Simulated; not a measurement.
**Hf under changes of volume**

One of the cells (21.882 Å³/atom); the others are scaled copies at fixed shape and fractional positions:

```xyz
1
Lattice="0.0000 2.2200 2.2200 2.2200 0.0000 2.2200 2.2200 2.2200 0.0000" Properties=species:S:1:pos:R:3 pbc="T T T"
Hf    0.0000    0.0000    0.0000
```

This isn't the form of Hf at room conditions, which is hcp.

```yaml
Program: an electronic-structure code
Functional: r2SCAN
Potentials_or_basis: all-electron LAPW, scalar-relativistic
Cutoff: 211 eV (chosen from the basis error)
Basis_error_allowed: 0.001 eV/atom
k_mesh: 10 × 10 × 10
Occupations: fermi-dirac, width 0.05 eV
Spin: no spin polarisation
```

| volume (Å³/atom) | energy over the lowest point (meV/atom) | pressure (GPa) |
| --- | --- | --- |
| 20.569 | 52.24 | 10.0 |
| 21.007 | 29.17 | 7.3 |
| 21.444 | 13.26 | 4.8 |
| 21.882 | 3.78 | 2.5 |
| 22.320 | 0.00 | 0.5 |
| 22.757 | ? | ? |
| 23.195 | 7.45 | -3.1 |

Question: What does the run at 22.757 Å³/atom give?

Answer: Energy over the lowest point 1.31 meV/atom; pressure -1.4 GPa.

Worked out: A Birch-Murnaghan fit of order 3 (a polynomial in V^(-2/3)) to the other rows has its minimum at 22.41 Å³/atom with B0 = V·E''(V) = 94 GPa and B' = 4.5. It gives 1.41 meV/atom at 22.757 Å³/atom, against the run's 1.31, and -dE/dV = -1.4 GPa, against -1.4.

Energies are extrapolated to zero smearing.

Cost: 7 timed runs behind this (r2SCAN single point) took 7.5 to 8.6 s of wall time each (median 8.1 s), on one thread of Arm Neoverse V1. Launch command: `dft run input.yaml --threads 1 --pin off --max-ram 3072MiB --backend cpu --events-out ev --progress --plain --runs-dir out`. The hosts were shared with other jobs. The program was a development build.
